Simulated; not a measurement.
## SrAg5: how the axes shrink under pressure

SrAg5, P6/mmm, a = 5.601 Å, c = 4.598 Å. The structure is a COD entry; whether it is the stable form wasn't checked. The program: PBEsol, PAW, 420 eV, Γ-centred 6×6×8 mesh on 6 atoms, Gaussian smearing 0.10 eV; no spin polarisation. Cell and atoms are relaxed at each pressure, and no other structure is tried, so the rows at high pressure may lie past a change of phase. y = 100 ln(c/c0) with c0 = 4.5981 Å, so nearly a change in per cent. The pressures are the targets, met within 0.05 GPa.

| P (GPa) | y | 100 ln(a/a0) |
| --- | --- | --- |
| -1.0 | ? | ? |
| 0.0 | 0.00 | 0.00 |
| 1.0 | -0.30 | -0.48 |
| 4.0 | -1.10 | -1.76 |
| 12.0 | -2.83 | -4.33 |
| 25.0 | -5.18 | -7.09 |
| 50.0 | -8.04 | -10.79 |
| 90.0 | -11.02 | -14.66 |

Task: Fit y = c1 P + c2 P² to the other rows, give the linear compressibility along c, and predict the missing y.

Result: Least squares on the rows shown. y = −0.2266 P + 0.001169 P². The linear compressibility along c is −c1/100 = 2.27 per TPa, against 3.15 along a from the same fit to the last column (its missing entry is 0.50): the crystal is softer along a at low pressure. The runs next to zero pressure give 3.22 and 4.90, so a parabola over the whole range misstates the start. With a term in P³ added, the coefficient of P becomes -0.2711, 20 % more, which shows how far this figure hangs on the form. At P = -1.0 the fit asked for gives 0.23. The run gave 0.35, so the fit is 0.12 too low, within the rms miss on the fitted rows (0.24): the form describes this series only roughly.

The mesh isn't the same in all rows (6×6×8, 12×12×8, 12×12×10).

Cost: 8 of the runs behind this (inputs of 6 atoms) needed 53 s to 3.5 min of wall time each (median 79 s), on one thread of Arm Neoverse V1 or Arm Neoverse V2. Of these: PBEsol cell relaxation, 94 s. Launch command: `dft run input.yaml --threads 1 --pin off --max-ram 2560MiB --backend cpu --events-out ev --progress --plain --runs-dir out`. The hosts were shared, and the program was a development build.
